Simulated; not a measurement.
Runs of the program on CrSBr. The structure is orthorhombic, space group Pmmn (No. 59). The conventional cell has a = 3.540 Å, b = 4.755 Å, c = 8.394 Å, α = 90.00°, β = 90.00°, γ = 90.00°. Br (site symmetry mm2) has 2 Cr at 2.51 Å as nearest neighbours. Cr (site symmetry mm2) has 4 S at 2.39 to 2.42 Å and 2 Br at 2.51 Å as nearest neighbours. Around S (site symmetry mm2) lie 4 Cr at 2.39 to 2.42 Å. The cell is a database's computed one.

```tsv
task	level	potentials or basis	k mesh	cutoff (eV)	points for each segment of the path	gap on the mesh (eV)	pressure (GPa)	moment (μB)	largest force (eV/Å)
band structure	rPW86-PBE	built-in PAW	8 × 6 × 3	420	14	(d)	(b)	6.00	0.36
band structure	LDA	JTH PAW LDA	8 × 6 × 3	1260	14	0.15	-4.8	6.00	0.46
single point	PBE	built-in PAW	10 × 8 × 5	420	-	0.40	(a)	6.00	0.14
band structure	PBEsol	built-in PAW	8 × 6 × 3	420	14	0.30	(c)	6.00	0.34
```

Alike in all rows: spin collinear, ferromagnetic start; cell as given; smearing fermi-dirac 0.05 eV.

Q: Estimate the missing entries.

A: (a) 0.2; (b) 3.0; (c) -2.9; (d) 0.52.

Caveats: only a ferromagnetic start was run, and an antiferromagnetic order may lie lower in energy; the PAW data sets come from PBE, with cores solved anew for the run's functional, which leaves a small shift of forces and pressure (some runs); odd divisions of the mesh miss points on the zone boundary, where band edges often lie, so the gap on the mesh can be too wide (some runs).

A k mesh can miss the band edges, and the runs leave out spin-orbit coupling on Br.

Wall time of the runs with 6 atoms in the input: PBE single point, 54 s; rPW86-PBE band structure, 56 s; PBEsol band structure, 73 s; LDA band structure, 4.3 min. They ran on 2 threads of Arm Neoverse V1. Launch command: `dft run input.yaml --threads 2 --pin off --max-ram 5120MiB --backend cpu --events-out ev --progress --plain --runs-dir out`. This isn't a like-for-like benchmark. The hosts were shared with other jobs. The program was a development build.
